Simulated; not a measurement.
WN2 at several levels of theory

One geometry, relaxed with PBE, and single points on it; plane waves with PAW potentials, scalar-relativistic unless the row names spin-orbit coupling. No spin polarisation. Meshes are on the primitive cell of 3 atoms. Gaps are the least over mesh and band path; pressure is positive in compression. Smearing is Gaussian, 0.02 eV.

```cif
data_structure
_symmetry_space_group_name_H-M 'P 1'
_symmetry_Int_Tables_number 1
_cell_length_a 2.9253
_cell_length_b 2.9253
_cell_length_c 3.9126
_cell_angle_alpha 90.000
_cell_angle_beta 90.000
_cell_angle_gamma 120.000
_cell_volume 29.00
loop_
_atom_site_label
_atom_site_type_symbol
_atom_site_fract_x
_atom_site_fract_y
_atom_site_fract_z
_atom_site_occupancy
W1 W 0.66667 0.33333 0.50000 1
N1 N 0.00000 0.00000 0.81825 1
N2 N 0.00000 0.00000 0.18175 1
```

```json
{"level": "PBE", "cutoff (eV)": "420", "k mesh": "12×12×8", "gap (eV)": "1.08", "pressure (GPa)": "0.0", "rough cost with bands (core-min)": "1.4"}
{"level": "r2SCAN", "cutoff (eV)": "500", "k mesh": "12×12×8", "gap (eV)": "1.20", "pressure (GPa)": "-5.9", "rough cost with bands (core-min)": "1.9"}
{"level": "PBE with spin-orbit coupling", "cutoff (eV)": "420", "k mesh": "12×12×8", "gap (eV)": "0.82", "pressure (GPa)": "-0.2", "rough cost with bands (core-min)": "0.8"}
{"level": "LDA", "cutoff (eV)": "420", "k mesh": "12×12×8", "gap (eV)": "1.12", "pressure (GPa)": "-16.0", "rough cost with bands (core-min)": "1.4"}
```

Spin-orbit coupling is left out except in a row that names it, which matters for the bands of heavy elements.

Hardware for the timed runs behind this: one thread of Intel Xeon at 2.5 GHz (Skylake/Cascade Lake). The hosts were shared, and the program was a development build.
